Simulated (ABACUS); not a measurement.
TlCl under changes of volume

One of the cells (33.372 Å³/atom); the others are scaled copies at fixed shape and fractional positions:

```
Tl Cl
1.0
     0.00000    3.21955    3.21955
     3.21955    0.00000    3.21955
     3.21955    3.21955    0.00000
Tl Cl
1 1
Cartesian
  0.0000 0.0000 0.0000
  3.2196 3.2196 3.2196
```

The cell comes from a database or a generator and needn't be the stable form of this composition.

- Program: ABACUS 3.10.1
- Functional: PBE
- Potentials or basis: PseudoDojo NC SR 0.4.1 PBE standard
- Cutoff: 830 eV
- Density cutoff: 3320 eV
- Basis: plane waves
- k mesh: 7 × 7 × 7
- Occupations: fermi-dirac, width 0.05 eV
- Spin: no spin polarisation

```csv
volume (Å³/atom),energy over the lowest point (meV/atom),pressure (GPa),gap on the mesh (eV)
31.370,23.25,2.4,2.55
32.037,14.42,1.8,2.61
32.705,?,?,?
33.372,3.49,0.8,2.73
34.040,0.92,0.4,2.78
34.707,0.00,0.0,2.83
35.375,0.55,-0.3,2.87
```

Problem. What does the run at 32.705 Å³/atom give?

Solution. Energy over the lowest point 7.91 meV/atom; pressure 1.3 GPa; gap on the mesh 2.67 eV.

Worked out: A Birch-Murnaghan fit of order 3 (a polynomial in V^(-2/3)) to the other rows has its minimum at 34.78 Å³/atom with B0 = V·E''(V) = 18.2 GPa and B' = 5.0. It gives 7.91 meV/atom at 32.705 Å³/atom, against the run's 7.91, and -dE/dV = 1.3 GPa, against 1.3. A straight line through the other rows of the gap, of slope 2.7 eV per unit of ln V (its deformation potential), gives 2.67 eV, against the run's 2.67.

Energies are extrapolated to zero smearing.

Caveats: spin-orbit coupling is left out, which as a rule narrows the gap of such compounds by several tenths of an eV; an odd mesh through Γ misses points on the zone boundary, where band edges often lie.

Run times: 7 timed runs behind this (PBE equation of state; inputs of 2 atoms) took 4.3 to 6.6 s of wall time each (median 4.8 s), on 4 MPI ranks of Intel Xeon 6975P-C (Granite Rapids). Launch command: `OMP_NUM_THREADS=1 mpirun -np 4 abacus > log`. The hosts were shared with other jobs.
